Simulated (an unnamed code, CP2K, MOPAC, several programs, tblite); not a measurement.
**As2Te3 (C2/m) from semi-empirical methods to plane-wave DFT**

A 10-atom cell of As2Te3 started from a crystallographic database, relaxed with r2SCAN+rVV10 in the unnamed code, was computed with several methods. It is monoclinic, C2/m (No. 12); conventional cell a = 14.600 Å, b = 4.024 Å, c = 9.973 Å, β = 94.9°, 29.19 Å³ an atom. Around Te lie 3 As at 2.74–2.99 Å; around Te lie 3 As at 2.64–2.94 Å; around Te lie 3 As at 2.76–2.82 Å; around As lie 6 Te at 2.76–2.99 Å; around As lie 3 Te at 2.64–2.74 Å. The values are computed, spin-unpolarised, and not measurements.

```
CELL_PARAMETERS angstrom
7.30013 -2.01212 0.01870
7.30013 2.01212 0.01870
-0.87133 0.00000 9.93490
ATOMIC_POSITIONS crystal
Te 0.03478 0.03478 0.28802
Te 0.96522 0.96522 0.71198
Te 0.77888 0.77888 0.33659
Te 0.22112 0.22112 0.66341
Te 0.37193 0.37193 0.03222
Te 0.62807 0.62807 0.96778
As 0.20482 0.20482 0.14160
As 0.79518 0.79518 0.85840
As 0.61794 0.61794 0.43951
As 0.38206 0.38206 0.56049
```

Gaps and times are for a single point on this cell; volume and bulk modulus come from each method's own relaxation or energy curve at fixed shape, which is too stiff where a cell has free coordinates or axes. Times are rough, from shared hosts (Arm Neoverse V2), and each method has its own mesh and cell size. A double dagger marks a value from a curve with shape and coordinates held. PM7 (MOPAC): levels, charges or heat of formation failed a check of plausibility, so no values are given. A star marks a curve whose lowest point is an end point. PM6 (MOPAC), PM7 (MOPAC), GFN1-xTB (tblite) treat a cluster of cells at its zone centre, which samples few k points: where these miss a band edge, the gap comes out too large for that reason alone. Gaps from k meshes are read at a limited set of points (mesh, symmetry points, PBE's band edges), so each method's own least gap may be somewhat smaller. xTB and the PM methods were fitted mostly to molecules, and can miss a solid's gap by electronvolts. Minimal bases can be far off for gaps. Curves at held shape can't give the bulk modulus of a layered or molecular crystal, so none is listed. d marks a direct gap, i an indirect one (no mark: not told apart), a dash a value that wasn't computed or didn't pass its checks.

```
                              method              kind  gap (eV)  own volume (Å³/atom)  bulk modulus (GPa)  atoms computed  processor time
                   GFN1-xTB (tblite)     tight binding      1.33               25.82*‡                   –              60               –
                         PM6 (MOPAC)    semi-empirical      4.25                     –                   –              60               –
                         PM7 (MOPAC)    semi-empirical         –                     –                   –              60               –
light PBE (260 eV and a coarse mesh)  light plane-wave    0.41 i                     –                   –              10            13 s
                      PBE/SZV (CP2K)       small basis    0.50 i                     –                   –              10               –
                     PBE/DZVP (CP2K)       small basis    0.41 i                30.63‡                   –              10               –
                                 PBE         semilocal    0.42 i                     –                   –              10            76 s
                              r2SCAN         semilocal    0.54 i                     –                   –              10         2.7 min
```

Against r2SCAN (0.54 eV) and with closed or daggered gaps left aside, the nearest gap at the points sampled is that of PBE/SZV (CP2K) (-0.04 eV) and the farthest that of PM6 (MOPAC) (+3.71 eV). r2SCAN is only a yardstick of convenience: semilocal gaps usually lie below measured ones, which GLLB-SC and hybrids aim to mend.

Runs without a result: GFN2-xTB (tblite) (single point), GLLB-SC (GPAW) (single point).

Spin-orbit coupling is left out, which matters wherever the heavy atoms make up the band edges.
